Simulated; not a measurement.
## A run on TiCo3 that went wrong

Someone meant to compute TiCo3 with PBE, plane waves and PAW and wrote this input.

```yaml
crystal:
  lattice:
    - [3.614, 0.0, 0.0]
    - [0.0, 3.614, 0.0]
    - [0.0, 0.0, 3.614]
  atoms:
    - { symbol: Ti, position: [0.0, 0.0, 0.0] }
    - { symbol: Co, position: [0.0, 0.5, 0.5] }
    - { symbol: Co, position: [0.5, 0.0, 0.5], spin: 2.0 }
    - { symbol: Co, position: [0.5, 0.5, 0.0] }
basis:
  ecutwfc: 420
kpoints:
  mp_grid: { grid: [12, 12, 12] }
hamiltonian:
  xc: pbe
scf:
  occupations: { method: gaussian, width: 0.1 }
output:
  forces: true
  stress: true
  eigenvalues: true
  populations: true
magnetization:
  spin_polarized: false
```

Command:

```bash
dft run input.yaml --threads 1 --pin off --max-ram 2560MiB --backend cpu --events-out ev --progress --plain --runs-dir out
```

Output, shortened:

```text
Error: inconsistent input (magnetization.spin_polarized): false but per-atom `spin:`, `per_species`, `initial_magnetization`, `magnetic_field`, or `spin_locking` is set
```

Task: Name the fault and the cure.

Result: The fault is starting moments without spin polarisation. Moments need two spin channels. The cure is spin polarisation switched on.

Mended input, as a difference:

```diff
 crystal:
   atoms:
-    - { symbol: Ti, position: [0.0, 0.0, 0.0] }
-    - { symbol: Co, position: [0.0, 0.5, 0.5] }
-    - { symbol: Co, position: [0.5, 0.0, 0.5], spin: 2.0 }
-    - { symbol: Co, position: [0.5, 0.5, 0.0] }
+    - { symbol: Ti, position: [0.0, 0.0, 0.0], spin: -0.43 }
+    - { symbol: Co, position: [0.0, 0.5, 0.5], spin: 1.24 }
+    - { symbol: Co, position: [0.5, 0.0, 0.5], spin: 1.24 }
+    - { symbol: Co, position: [0.5, 0.5, 0.0], spin: 1.24 }
 magnetization:
-  spin_polarized: false
+  spin_polarized: true
```

Result of the mended run: site moments (μB) Ti -0.40, Co +1.12 (×3), no gap.

Time of the mended run: 71 s on 1 thread of Intel(R) Xeon(R) Processor @ 2.50GHz (Skylake/Cascade Lake), on a shared host, peak memory 0.61 GiB.